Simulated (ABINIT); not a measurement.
The system is WO3.

```xyz
4
Lattice="3.8062 0.0000 0.0000 0.0000 3.8062 0.0000 0.0000 0.0000 3.8062" Properties=species:S:1:pos:R:3 pbc="T T T"
W     0.0000    0.0000    0.0000
O     1.9031    0.0000    0.0000
O     0.0000    1.9031    0.0000
O     0.0000    0.0000    1.9031
```

The cell comes from a database or a generator and needn't be the stable form of this composition.

Base run:

```yaml
Program: ABINIT 10.8.3 (patched build)
Functional: PBEsol
Potentials_or_basis: JTH PAW PBE v2.0
Cutoff: 762 eV
k_mesh: 7 × 7 × 7
Occupations: fermi-dirac, width 0.05 eV
Spin: no spin polarisation
```

Its results: band gap on the k mesh 0.60 eV, indirect (least direct gap 1.56 eV); pressure -0.2 GPa.

**Question.** The run is repeated on the same cell with these changes: functional from PBEsol to LDA. What comes out?

**Answer.** Band gap on the k mesh 0.56 eV, indirect (least direct gap 1.53 eV); pressure -5.0 GPa.

LDA binds more tightly than PBEsol, so the same cell stands under less pressure.

Caveats: the PAW data sets were made with another functional, which shifts forces and pressure a little; spin-orbit coupling is left out, which moves the levels of the heavy elements; an odd mesh through Γ misses points on the zone boundary, where band edges often lie; the atomic spheres overlap.

Wall-clock times with 4 atoms in the input: LDA single point, 40 s; PBEsol single point, 50 s. They ran on one thread of Arm Neoverse V2. Launch command: `abinit run.abi > log 2>&1`. The times give a sense of scale, and aren't a controlled comparison. The hosts were shared with other jobs, which can slow a run.
